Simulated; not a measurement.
Computed with DFT PBE, scalar-relativistic, plane waves, PAW. All cells share a 420 eV cutoff and Γ-centred k meshes spaced at most about 0.3 Å⁻¹ (about 0.25 or finer for metals, 2π included). No spin polarisation in the final relaxations.

Temperature and zero-point effects are left out. Lower structures may exist.

Question: Order these relaxed structures of MgCdTe₂ by energy, lowest first, with the energy over the lowest of them.
A.

Space group P6mm (No. 183). a = 5.345 Å, b = 5.345 Å, c = 5.915 Å, α = 90.00°, β = 90.00°, γ = 120.00°
```csv
atom,site,symmetry,x,y,z
Mg,1a,6mm,0.0000,0.0000,0.2975
Cd,1a,6mm,0.0000,0.0000,0.7693
Te,2b,3m.,0.3333,0.6667,0.1344
```

B.

Space group I4/mmm (No. 139). a = 5.757 Å, b = 5.757 Å, c = 12.166 Å, α = 90.00°, β = 90.00°, γ = 90.00°
```json
{"atom": "Mg", "site": "2a", "symmetry": "4/mmm", "x": "0.0000", "y": "0.0000", "z": "0.0000"}
{"atom": "Cd", "site": "2b", "symmetry": "4/mmm", "x": "0.5000", "y": "0.5000", "z": "0.0000"}
{"atom": "Te", "site": "4c", "symmetry": "mmm.", "x": "0.5000", "y": "0.0000", "z": "0.0000"}
```

C.

Space group I-42d (No. 122). a = 6.559 Å, b = 6.559 Å, c = 13.147 Å, α = 90.00°, β = 90.00°, γ = 90.00°
| atom | site | symmetry | x | y | z |
| --- | --- | --- | --- | --- | --- |
| Mg | 4a | -4.. | 0.0000 | 0.5000 | 0.2500 |
| Cd | 4b | -4.. | 0.5000 | 0.0000 | 0.2500 |
| Te | 8d | .2. | 0.2500 | 0.2563 | 0.3750 |

Answer: C (0 meV/atom), B (423 meV/atom), A (745 meV/atom). Forms: C chalcopyrite type, I-42d; B I4/mmm; A P6mm. Counting Te atoms around Cd and Mg (those within 1.25 times the shortest such distance or 1.15 times the sum of covalent radii, 1.27 where that leaves under three; the shortest distance is added where it exceeds 1.18 times the sum of covalent radii): C has Mg 4, Cd 4; B has Mg 4, Cd 4; A has Mg 6, Cd 6 from 3.8 Å.

No dispersion correction is applied, so the spacing and binding between layers, chains or molecules are poorly described (I4/mmm), and this can change margins and order among such cells. These runs have no spin–orbit coupling, which can matter for Te. The I-42d cell at 35.4 Å³/atom was relaxed from a Materials Project cell. Cells relaxed within their symmetry can be saddle points. Some types were kept out of the candidates beforehand, so the set may lack a known form.

Timing: 3 of the runs behind this (PBE cell relaxation; inputs of 4 to 8 atoms) needed 1.8 to 4.3 min of wall time each, on one thread of Intel Xeon Platinum 8375C (Ice Lake). Launch command: `dft run input.yaml --threads 1 --pin off --max-ram 2560MiB --backend cpu --events-out ev --progress --plain --runs-dir out`. The hosts were shared, so the times are rough. The program was a development build.
